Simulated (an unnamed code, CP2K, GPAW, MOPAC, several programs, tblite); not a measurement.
## KH2N (P2_1/m) from semi-empirical methods to plane-wave DFT

An 8-atom cell of KH2N started from a crystallographic database with hydrogen sites as listed, relaxed with r2SCAN in the unnamed code, was computed with several methods. It is monoclinic, P2_1/m (No. 11); a = 4.551 Å, b = 3.752 Å, c = 6.173 Å, β = 95.8° in the conventional setting, 13.11 Å³ an atom. K has 6 H at 2.74–2.89 Å and 5 N at 2.79–3.03 Å; H has 1 N at 1.02 Å and 3 K at 2.74–2.89 Å; N has 2 H at 1.02 Å and 5 K at 2.79–3.03 Å. Spin-unpolarised throughout; all numbers are computed.

```
K H N
1.0
     4.55149    0.00000    0.00023
     0.00000    3.75238    0.00000
    -0.62385    0.00000    6.14180
K H N
2 4 2
Direct
  0.22113 0.25000 0.30900
  0.77887 0.75000 0.69100
  0.30529 0.04039 0.86951
  0.69471 0.54039 0.13049
  0.69471 0.95961 0.13049
  0.30529 0.45961 0.86951
  0.27569 0.25000 0.76341
  0.72431 0.75000 0.23659
```

Gaps and times are for a single point on this cell; volume and bulk modulus come from each method's own relaxation or energy curve at fixed shape, which is too stiff where a cell has free coordinates or axes. Times are rough, from shared hosts (Arm Neoverse V1), and each method has its own mesh and cell size. A double dagger marks a value from a curve with shape and coordinates held. GFN1-xTB (tblite): levels, charges or heat of formation failed a check of plausibility, so no values are given. PM6 (MOPAC), PM7 (MOPAC), GFN1-xTB (tblite) treat a cluster of cells at its zone centre, which samples few k points: where these miss a band edge, the gap comes out too large for that reason alone. Gaps from k meshes are read at a limited set of points (mesh, symmetry points, PBE's band edges), so each method's own least gap may be somewhat smaller. xTB and the PM methods were fitted mostly to molecules, and can miss a solid's gap by electronvolts. Minimal bases can be far off for gaps. GLLB-SC's gap includes the derivative discontinuity. d marks a direct gap, i an indirect one (no mark: not told apart).

```
                          method              kind  gap (eV)  own volume (Å³/atom)  bulk modulus (GPa)  atoms computed  processor time
light PBE (260 eV, its own mesh)  light plane-wave    2.16 d                     –                   –               8           1.5 s
                     PM6 (MOPAC)    semi-empirical      8.83                     –                   –              96               –
                     PM7 (MOPAC)    semi-empirical      9.72                     –                   –              96               –
               GFN1-xTB (tblite)     tight binding         –                     –                   –              96               –
                             PBE         semilocal    2.25 d                 14.04                 43‡               8            10 s
                  PBE/SZV (CP2K)       small basis    0.73 d                     –                   –               8               –
                          r2SCAN         semilocal    2.73 d                 13.11                 49‡               8            27 s
                 PBE/DZVP (CP2K)       small basis    2.24 d                13.61‡                 45‡               8               –
                  GLLB-SC (GPAW)   model potential      5.29                     –                   –               8               –
```

Against r2SCAN (2.73 eV) the nearest gap at the points sampled is that of PBE (-0.49 eV) and the farthest that of PM7 (MOPAC) (+6.99 eV). r2SCAN is only a yardstick of convenience: semilocal gaps usually lie below measured ones, which GLLB-SC and hybrids aim to mend.

Volumes against r2SCAN's: PBE +7.1 %.

Runs without a result: GFN2-xTB (tblite) (single point).
